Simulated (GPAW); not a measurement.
Crystal: PbSe (Clausthalite).

```
Pb Se
1.0
     0.00000    3.06065    3.06065
     3.06065    0.00000    3.06065
     3.06065    3.06065    0.00000
Pb Se
1 1
Direct
  0.00000 0.00000 0.00000
  0.50000 0.50000 0.50000
```

| Property | Result |
| --- | --- |
| Program | GPAW 26.7.0 |
| Task | relaxation of cell and atoms |
| Functional | PBEsol |
| Dispersion | D4 |
| Potentials or basis | PAW data sets generated in the run's folder for this functional |
| Cutoff | 600 eV |
| Basis | pw |
| k mesh | 8 × 8 × 8 |
| Occupations | fermi-dirac, width 0.05 eV |
| Spin | no spin polarisation |

At the start: pressure -1.9 GPa; volume 28.67 Å³/atom.

Problem. How do energy, volume and symmetry change on relaxing?

Solution. Over 3 steps the energy falls by 6.5 meV/atom and the volume is 27.57 Å³/atom (-3.8 %); space group Fm-3m (No. 225, to 0.05 Å).

The path:
| step | energy change (eV) | largest force (eV/Å) | pressure (GPa) | volume (Å³) |
| --- | --- | --- | --- | --- |
| 1 | 0.0000 | 0.0000 | -1.94 | 57.34 |
| 2 | -0.0046 | 0.0000 | -1.58 | 56.92 |
| 3 | -0.0130 | 0.0000 | 0.08 | 55.14 |

Final structure:
```
CELL_PARAMETERS angstrom
0.00000 3.02104 3.02104
3.02104 0.00000 3.02104
3.02104 3.02104 0.00000
ATOMIC_POSITIONS crystal
Pb 0.00000 0.00000 0.00000
Se 0.50000 0.50000 0.50000
```

The cell as given is a measured one (28.67 Å³/atom); PBEsol+D4 puts the equilibrium volume -3.8 % from it, thermal expansion not counted.

Caveat: the real-space grid changes only in steps as the cell moves.

Cost: the PBEsol+D4 cell relaxation behind this (2 atoms in its input) took 97 s on one thread of Arm Neoverse V1. The host was shared with other jobs, which can slow a run.
